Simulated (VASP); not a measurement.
Input of a VASP 6.6.1 run:

The input INCAR:

```
PREC = Accurate ; ENCUT = 520
EDIFF = 1E-6 ; ISMEAR = 0
SIGMA = 0.1 ; LREAL = False
LASPH = True ; NELM = 100
ALGO = Normal ; ISIF = 2
LWAVE = False ; LCHARG = True
GGA = PS ; LELF = True
LVHAR = True ; NBANDS = 33
```

File KPOINTS:

```
regular mesh
0
Gamma
  6 6 2
```

POSCAR

```
YBrO
1.0
    3.8408670600      0.0000000000      0.0000000000
    0.0000000000      3.8408670600      0.0000000000
    0.0000000000      0.0000000000      8.6431840400
Y Br O
2 2 2
Direct
    0.0000000000      0.5000000000      0.1301862500
    0.5000000000      0.0000000000      0.8698137500
    0.0000000000      0.5000000000      0.6787772300
    0.5000000000      0.0000000000      0.3212227700
    0.0000000000      0.0000000000      0.0000000000
    0.5000000000      0.5000000000      0.0000000000
```

Potentials or basis: VASP PAW PBE potentials, release 64 (Y_sv, Br, O).

Run with:

```console
$ cat potpaw_PBE.64/Y_sv/POTCAR potpaw_PBE.64/Br/POTCAR potpaw_PBE.64/O/POTCAR > POTCAR
$ mpirun -np 1 vasp_std > vasp.out
```

What does it give for the band gap on the k mesh?

4.40 eV, direct.

Predict the largest force.

0.193 eV/Å.

What does it give for the pressure?

-2.1 GPa.

Stress tensor (GPa, compression positive):
```
-2.36  0.00  0.00
 0.00 -2.36  0.00
 0.00  0.00 -1.50
```

Caveat: the PAW data sets were made with another functional, which shifts forces and pressure a little; this functional lacks dispersion, which binds the layers, so the pressure and a relaxed spacing across them are unreliable. A k mesh can miss the band edges.

The PBEsol single point behind this (6 atoms in its input) needed 1.9 min of wall time on one MPI rank of Intel Xeon Platinum 8488C (Sapphire Rapids). The host was shared with other jobs.
